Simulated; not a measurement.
## What DFT gives for Cs₂PdF₆

```yaml
crystal:
  lattice:
    - [0.00000, 4.49176, 4.49176]
    - [4.49176, 0.00000, 4.49176]
    - [4.49176, 4.49176, 0.00000]
  atoms:
    - { symbol: F, position: [0.79000, 0.21000, 0.21000] }
    - { symbol: F, position: [0.21000, 0.79000, 0.21000] }
    - { symbol: F, position: [0.21000, 0.79000, 0.79000] }
    - { symbol: F, position: [0.79000, 0.21000, 0.79000] }
    - { symbol: F, position: [0.21000, 0.21000, 0.79000] }
    - { symbol: F, position: [0.79000, 0.79000, 0.21000] }
    - { symbol: Pd, position: [0.00000, 0.00000, 0.00000] }
    - { symbol: Cs, position: [0.25000, 0.25000, 0.25000] }
    - { symbol: Cs, position: [0.75000, 0.75000, 0.75000] }
```

The numbers come from plane-wave PAW DFT: PBEsol, no spin polarisation, 420 eV, 5×5×5 Γ-centred k points, fermi-dirac occupations (width 0.0358 eV). Nothing was relaxed.

What is the band gap?

The gap is 2.55 eV, indirect (the least direct gap found is 2.62 eV). A semilocal functional usually gives too small a gap.

Which orbitals make up the band edges?

Within 0.7 eV of the edges, the states project mainly on F p (51 %) and Pd d (45 %) below the gap and on Pd d (49 %) and F p (47 %) above it.

Describe some of the short contacts.

F–Pd at 1.89 Å: least valence density 0.96 e/Å³ and ELF 0.22 there. Cs–F at 3.20 Å: least valence density 0.07 e/Å³ and ELF 0.03 there, a closed-shell (ionic or weak) contact. Both are smooth PAW fields, read partly inside the augmentation spheres.

Which atom feels the largest force, and which way?

The largest is on F5 (and as large on other atoms): 0.73 eV/Å, components (0.00, 0.00, 0.73). It makes 180° with the line to a nearest neighbour, Pd7 at 1.89 Å, pointing away from it.

Origin: a database entry at a rescaled volume.

Timing: the run behind this (9 atoms in its input) took 76 s (wall time) on one thread (processor not recorded). Launch command: `dft run input.yaml --threads 1 --pin off --max-ram 2560MiB --backend cpu --events-out ev --progress --plain --runs-dir out`. The program was a development build.
